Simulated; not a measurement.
A relaxation computed with an electronic-structure code, from input to last step.

```yaml
crystal:
  lattice:
    - [-4.0256364781, 4.0256364781, 3.4819365159]
    - [4.0256364781, -4.0256364781, 3.4819365159]
    - [4.0256364781, 4.0256364781, -3.4819365159]
  atoms:
    - { symbol: Tl, position: [0.25, 0.25, 0.0] }
    - { symbol: Tl, position: [0.75, 0.75, 0.0] }
    - { symbol: In, position: [0.75, 0.25, 0.5] }
    - { symbol: In, position: [0.25, 0.75, 0.5] }
    - { symbol: Te, position: [0.6915585511, 0.1915585511, 0.8831171023] }
    - { symbol: Te, position: [0.1915585511, 0.3084414489, 0.5] }
    - { symbol: Te, position: [0.3084414489, 0.8084414489, 0.1168828977] }
    - { symbol: Te, position: [0.8084414489, 0.6915585511, 0.5] }
basis:
  ecutwfc: 420
kpoints:
  mp_grid: { grid: [8, 8, 8] }
hamiltonian:
  xc: pbe
  dispersion: d3bj
scf:
  occupations: { method: gaussian, width: 0.02 }
output:
  forces: true
  stress: true
  eigenvalues: true
relax:
  adjacent_minimum: "off"
  f_tol: 0.01
  max_steps: 30
  cell: { stress_tol: 0.1, fix: [volume] }
```

```bash
dft run input.yaml --threads 2 --pin off --max-ram 5120MiB --backend cpu --events-out ev --progress --plain --runs-dir out
```

Level of theory: DFT PBE+D3(BJ), scalar-relativistic, plane waves, PAW.

The volume is held at 0.88 times that of the relaxed cell.

Of 4 frames 3 are shown, positions in Å and forces in eV/Å; the SCF threshold varies from step to step. Steps run on the plane waves of an earlier cell, with a Pulay correction in the pressure. The basis is chosen afresh for the last frame, the zero of the energies, and at times for earlier ones too; energy and pressure step there, also at an unchanged geometry.

```xyz
8
Lattice="-4.0256 4.0256 3.4819 4.0256 -4.0256 3.4819 4.0256 4.0256 -3.4819" Properties=species:S:1:pos:R:3:forces:R:3 pbc="T T T" step=1 free_energy_over_end_meV_per_atom=1.48 pressure_GPa=5.00
Tl    0.0000    0.0000    1.7410    0.0000    0.0000    0.0000
Tl    0.0000    0.0000    5.2229    0.0000    0.0000    0.0000
In    0.0000    4.0256    1.7410    0.0000    0.0000    0.0000
In    4.0256    0.0000    1.7410    0.0000    0.0000    0.0000
Te    1.5423    5.5679    0.0000    0.1508    0.1508    0.0000
Te    2.4833    1.5423    0.0000   -0.1508    0.1508    0.0000
Te    2.4833   -1.5423    3.4819   -0.1508   -0.1508    0.0000
Te    1.5423    2.4833    3.4819    0.1508   -0.1508    0.0000
8
Lattice="-4.0208 4.0208 3.4903 4.0208 -4.0208 3.4903 4.0208 4.0208 -3.4903" Properties=species:S:1:pos:R:3:forces:R:3 pbc="T T T" step=2 free_energy_over_end_meV_per_atom=1.17 pressure_GPa=4.07
Tl    0.0000    0.0000    1.7451    0.0000    0.0000    0.0000
Tl    0.0000    0.0000    5.2354    0.0000    0.0000    0.0000
In    0.0000    4.0208    1.7451    0.0000    0.0000    0.0000
In    4.0208    0.0000    1.7451    0.0000    0.0000    0.0000
Te    1.5771    5.5979    0.0000   -0.1294   -0.1294    0.0000
Te    2.4437    1.5771    0.0000    0.1294   -0.1294    0.0000
Te    2.4437   -1.5771    3.4903    0.1294    0.1294    0.0000
Te    1.5771    2.4437    3.4903   -0.1294    0.1294    0.0000
8
Lattice="-4.0181 4.0181 3.4950 4.0181 -4.0181 3.4950 4.0181 4.0181 -3.4950" Properties=species:S:1:pos:R:3:forces:R:3 pbc="T T T" step=4 free_energy_over_end_meV_per_atom=0.00 pressure_GPa=4.46
Tl    0.0000    0.0000    1.7475    0.0000    0.0000    0.0000
Tl    0.0000    0.0000    5.2425    0.0000    0.0000    0.0000
In    0.0000    4.0181    1.7475    0.0000    0.0000    0.0000
In    4.0181    0.0000    1.7475    0.0000    0.0000    0.0000
Te    1.5592    5.5773    0.0000   -0.0061   -0.0061    0.0000
Te    2.4589    1.5592    0.0000    0.0061   -0.0061    0.0000
Te    2.4589   -1.5592    3.4950    0.0061    0.0061    0.0000
Te    1.5592    2.4589    3.4950   -0.0061    0.0061    0.0000
```

Time: 94 s on 2 threads of Arm Neoverse V2, on a shared host, peak memory 0.99 GiB.

Spin–orbit coupling is left out, which can shift energies with elements as heavy as these. The smearing is narrow for a metal on this mesh.